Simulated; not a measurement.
# Pa (I4/mmm): electric field gradients with PBEsol+D4

Aim: the electric field gradients of Pa with PBEsol+D4.

Program: an electronic-structure code. These are calculated values, not measurements. Logs are shortened: lines on timing, memory, paths and dates and some standing lists are left out, and cuts for length are marked.

## 1. The cell of the first run

Symmetry: I4/mmm, No. 139, tetragonal system. The conventional cell has a = 3.925 Å, b = 3.925 Å, c = 3.238 Å, α = 90.00°, β = 90.00°, γ = 90.00°. Around Pa (site symmetry 4/mmm) lie 10 Pa at 3.21 to 3.24 Å.

## 2. Electric field gradients, PBEsol+D4 (another cell of the same crystal, with 2 atoms)

File input.yaml:

```yaml
crystal:
  lattice:
    - [3.925, 0.0, 0.0]
    - [0.0, 3.925, 0.0]
    - [0.0, 0.0, 3.238]
  atoms:
    - { symbol: Pa, position: [0.0, 0.0, 0.0] }
    - { symbol: Pa, position: [0.5, 0.5, 0.5] }
hamiltonian:
  xc: pbesol
  pseudopotentials: { kind: paw }
  dispersion: d4
kpoints:
  mp_grid: { grid: [7, 7, 8] }
scf:
  occupations: { method: methfessel_paxton, width: 0.2 }
output:
  forces: true
  stress: true
  eigenvalues: true
  efg: {}
```

Potentials or basis: built-in PAW.

Run with:

```sh
> dft run input.yaml --threads 2 --pin off --max-ram 5632MiB --backend cpu --events-out ev --progress --plain --runs-dir out
```

The program printed:

```text
Warning: RAYON_NUM_THREADS=2 ignored (pool sized by the plan → 2); use --threads N
band count auto-derived: 31 (N_el = 26.0; filled up to band 13; 17 by the electrons, moments and atoms)
Pa: output.efg is read without spin–orbit coupling, which moves field gradients at and beside such atoms by some per cent and up to a factor of two; PAW files take it under magnetization.noncollinear and magnetization.spin_orbit
Engine: dft, aarch64-unknown-linux-gnu
Pseudopotentials: kind: paw
Pseudopotential: Pa, paw, valence charge 13, recommended cutoff 420 eV (normal), Pa.paw
Functional definition: PBEsol
  exchange = pbesol_x
  correlation = pbesol_c
Crystal: 2 atoms, lattice volume = 49.883 Å³
Basis set: ecut = 420 eV, 1011 PW (Γ), exchange–correlation on 54×54×48 points (8 copies of the dense FFT grid, shifted against one another)
Bands: 31, of which v1, the nominal top of the filled ones, is band 13 counted from 1 (12 counted from 0)
Symmetry: 32 space group operations
Space group: I4/mmm (ITA 139), of the structure as read, at distance tolerance 3.7e-5 Å
k-points: 50 of 392
Non-local potential: Pa, projectors of the file, l = 0: 3, l = 1: 2, l = 2: 2, l = 3: 3
PAW form: soft (Blöchl's): semilocal exchange-correlation on the pseudo side does not see the compensation charge
PAW frozen core: Pa, regenerated for the run's functional, and the local potential with it (the file was generated under x = pbe(κ = 0.804, μ = 0.2195149727645171), c = pbe(β = 0.06672455060314922))
PAW one-centre angular grid: Pa, 590 points (default); XC on 64 Gauss nodes
Initial density: superposition of atomic densities (neutral atoms: chi_scale 0, normalization atom), corrected by the library's trained network
Initial wavefunctions: pseudopotential atomic-orbital guess
Functional: x = pbesol(κ = 0.804, μ = 0.12345679012345678), c = pbesol(β = 0.046)
SCF iter   1: F=—  HF=-26934.434603 eV  |F-HF|=—  |Δ(HF+E_count)|=         —  Δρ=1.10e-2  dr2=2.16e-2  ethr=1.77e-3  ⟨swp⟩=5.6  Hψ=6635  notcnv=0
preconditioner: auto → Kerker (q_TF=auto, 2.448 Å⁻¹)  [metal: Δε(μ)=0.027 eV  Ē_g=13.102 eV  σ=0.200 eV  W_gap=0.11  n_scr=10 (ndim 8)  ℏωp=24.7 eV  f_vac=0.000  D(μ)=5.05/eV (n_scr^D=72)]
SCF iter   2: F=—  HF=-26934.437330 eV  |F-HF|=—  |Δ(HF+E_count)|=   2.73e-3  S|Δr|=    0.00e0  Δρ=6.33e-3  dr2=7.70e-3  ethr=8.31e-5  ⟨swp⟩=1.0  Hψ=1951  notcnv=0
SCF iter   3: F=—  HF=-26934.438274 eV  |F-HF|=—  |Δ(HF+E_count)|=   9.45e-4  S|Δr|=    0.00e0  Δρ=3.91e-4  dr2=5.49e-5  ethr=2.96e-5  ⟨swp⟩=1.9  Hψ=1376  notcnv=0
SCF iter   4: F=—  HF=-26934.438282 eV  |F-HF|=—  |Δ(HF+E_count)|=   7.61e-6  S|Δr|=    0.00e0  Δρ=1.03e-4  dr2=3.20e-6  ethr=2.11e-7  ⟨swp⟩=2.2  Hψ=1725  notcnv=0
SCF iter   5: F=—  HF=-26934.438281 eV  |F-HF|=—  |Δ(HF+E_count)|=   6.98e-7  S|Δr|=    0.00e0  Δρ=1.53e-5  dr2=1.11e-7  ethr=1.23e-8  ⟨swp⟩=1.8  Hψ=1539  notcnv=0
SCF iter   6: F=-26934.438281 eV  HF=-26934.438281 eV  |F-HF|=1.34e-8  |Δ(HF+E_count)|=   2.75e-8  S|Δr|=    0.00e0  Δρ=6.49e-6  dr2=2.21e-8  ethr=3.85e-10  ⟨swp⟩=7.7  Hψ=5947  notcnv=0
SCF 1 converged in 6 iterations: F = -26934.438281 eV  dr2 = 2.21e-8
SCF converged after 6 iterations
Stability not checked: this state was not tested for a lower state beside it, because cold or Methfessel-Paxton smearing, or corrected tetrahedra, fill the levels in a way that the test cannot read (fill_not_monotonic; see scf.lower_state_search)
Free energy (F): -26934.438281 eV
Harris-Foulkes:  -26934.438281 eV  (|F-HF|=1.34e-8)
Internal energy: -26934.439810 eV  (E = F + TS)
E sigma→0 (E₀):  -26934.438664 eV
Entropy (-TS):   0.001529 eV (0.764 meV/atom)
Fermi energy:    19.902308 eV
--- Per-component energies (eV) ---
  E_band       = 120.825384
  E_kinetic    = 502.794276
  E_local      = -572.566945  (includes V_loc(G=0)·N_el)
  E_nonlocal   = 383.300025
  E_hartree    = 186.164676
  E_xc         = -470.449982
  E_vxc        = -361.057673  (∫ρ·V_xc dr)
  E_paw        = -24561.039101  (= ΣΔE_a)
  E_vpaw       = -203.977370  (= ΣTr[D̂ρ^β])
  E_aug_tail   = 0.000008  (compensation charges beyond the density's cutoff)
  E_ewald      = -2402.202763
  E_disp       = -0.755529  (pairwise vdW)
  E_core_change = 0.315525  (= ΣΔE_core)
  E_smearing   = 0.001529  (= −TS)
  E_closure    = 0.000000  (closes the sum)
  Σ components = -26934.438281   (vs F -26934.438281, Δ=0.00e0)
--- Forces (eV/Å), atoms counted from 1 ---
  atom   1  Pa    -0.00000000     0.00000000     0.00000000
  atom   2  Pa     0.00000000    -0.00000000     0.00000000
  max |Σ_I F_I| component: 3.25e-30 eV/Å
--- Stress (GPa, compression-positive) ---
       -7.610577       0.000000       0.000000
       -0.000000      -7.610577       0.000000
        0.000000       0.000000      -9.659115
  P = ⅓ Tr σ = -8.2934 GPa (-82.934 kbar)
--- PAW observables at the nuclei: V_zz in 10²¹ V/m², potentials from the cell's mean, atoms counted from 1 ---
  atom   1  Pa V_zz =   +19.522384   η = 0.0000   by run symmetry: allowed
            electrostatic potential = -20823.401312 V   contact ρ = none
  atom   2  Pa V_zz =   +19.522384   η = 0.0000   by run symmetry: allowed
            electrostatic potential = -20823.401312 V   contact ρ = none
--- Band table (eV; the first three rows and the last of 50) ---
  k-point 0: bands = ["-21.9984", "-21.2320", "0.5707", "0.5707", "2.1295", "3.3831", "3.3831", "3.8364", "15.2811", "15.9218", "16.6065", "19.5826", "19.5826", "19.7978", "20.4160", "20.5057", "21.0444", "21.0444", "21.3054", "21.7851", "21.7851", "22.1950", "22.1950", "22.3268", "22.7058", "22.7142", "22.7904", "23.0962", "23.0963", "27.3608", "29.9799"]
  k-point 1: bands = ["-21.9466", "-21.2349", "0.6904", "0.6904", "1.8000", "3.3068", "3.3068", "3.3141", "15.9421", "16.0776", "17.3954", "19.4097", "19.4097", "19.7689", "20.3339", "20.3606", "20.9876", "20.9876", "21.2171", "21.7378", "21.7378", "21.8972", "22.1961", "22.1961", "22.3877", "23.0409", "23.2573", "23.2573", "24.1850", "26.7567", "27.9296"]
  k-point 2: bands = ["-21.8071", "-21.2553", "1.0311", "1.0311", "1.1219", "2.2011", "3.0672", "3.0672", "16.5330", "17.3684", "19.1328", "19.1328", "19.2219", "19.7298", "19.8308", "20.2143", "20.7549", "20.7549", "21.0029", "21.5547", "21.7479", "21.7479", "22.1996", "22.1996", "22.5802", "23.4804", "23.4804", "23.7358", "25.5263", "25.7323", "25.7323"]
  k-point 49: bands = ["-21.4066", "-21.4066", "0.4712", "0.4712", "1.6377", "1.6377", "1.8502", "1.8502", "19.2504", "19.2504", "19.9078", "19.9078", "20.5438", "20.5438", "20.8888", "20.8888", "20.9905", "20.9905", "21.3699", "21.3699", "21.6030", "21.6030", "21.9970", "21.9970", "22.3060", "22.3060", "23.3088", "23.3088", "26.2866", "26.2866", "28.2175"]
```

It took 3 s on 2 threads of Arm Neoverse V1, shared host; peak memory 0.46 GiB.

Results:

| Item | Value |
| --- | --- |
| Free energy | -26934.4383 eV |
| Pressure | -8.3 GPa |
| Band gap on the k mesh | none (metal or under the smearing width) |

Caveat: spin-orbit coupling is left out, which moves the levels of the heavy elements; pairwise dispersion overbinds metals, which lowers pressure and volume; the PAW data sets come from PBE, with cores solved anew for the run's functional, which leaves a small shift of forces and pressure.
